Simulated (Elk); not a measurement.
Compton profiles of ZrN (Fm-3m)

```yaml
crystal:
  lattice:
    - [0.00000, 2.30000, 2.30000]
    - [2.30000, 0.00000, 2.30000]
    - [2.30000, 2.30000, 0.00000]
  atoms:
    - { symbol: Zr, position: [0.50000, 0.50000, 0.50000] }
    - { symbol: N, position: [0.00000, 0.00000, 0.00000] }
```

Unless marked otherwise, the numbers come from LDA, all-electron APW+lo in Elk 11.2.3 with local patches, scalar-relativistic. k mesh 10×10×10, Fermi-Dirac smearing of 0.027 eV, RKmax 7.5. Cell and positions are as listed in the database, not relaxed.

The momentum density of the 17 electrons in bands (cores left out) is summed up to 8 bohr⁻¹ and integrated over planes: J(p) = ∬ ρ(p) d²p⊥, in electrons a cell per bohr⁻¹, impulse approximation, no correlation correction.

(1) What are the directional profiles (Cartesian directions)?

(2) How many electrons have |p| along the first direction under 4 bohr⁻¹?

## Answers

(1) 

```csv
p (bohr⁻¹),J[100],J[110],J[111]
0.00,7.149,7.203,7.191
0.25,6.943,6.900,6.988
0.50,6.358,6.375,6.287
0.75,5.457,5.344,5.336
1.00,3.507,3.907,3.955
1.25,2.669,2.448,2.389
1.50,1.517,1.401,1.396
1.75,0.776,0.837,0.896
2.00,0.513,0.589,0.579
2.25,0.387,0.396,0.374
2.50,0.277,0.265,0.270
2.75,0.232,0.201,0.209
3.00,0.170,0.173,0.166
3.25,0.136,0.146,0.143
3.50,0.130,0.125,0.127
3.75,0.119,0.110,0.111
4.00,0.097,0.098,0.098
```

(2) Twice the area under J[100] is 16.41 (the cutoff trims the planes, and the coarse grid in p adds an error of a per cent or so) of 17; the rest lies at higher momentum, in the tails that orthogonality to the cores and any tightly bound shells give, or beyond the cutoff.

Known limits: the listed cell is idealised, measured hot or off later refinements; this read-out of Elk was held against a second program or published values on a few crystals only; anisotropy of a metal carries mesh noise.

Time and hardware: the Elk run behind this (2 atoms in its input, one SCF iteration) took 47 s (wall time) on one thread of Intel Xeon Platinum 8488C (Sapphire Rapids). Launch command: `OMP_NUM_THREADS=1 elk`. The host was shared, so the time is rough.
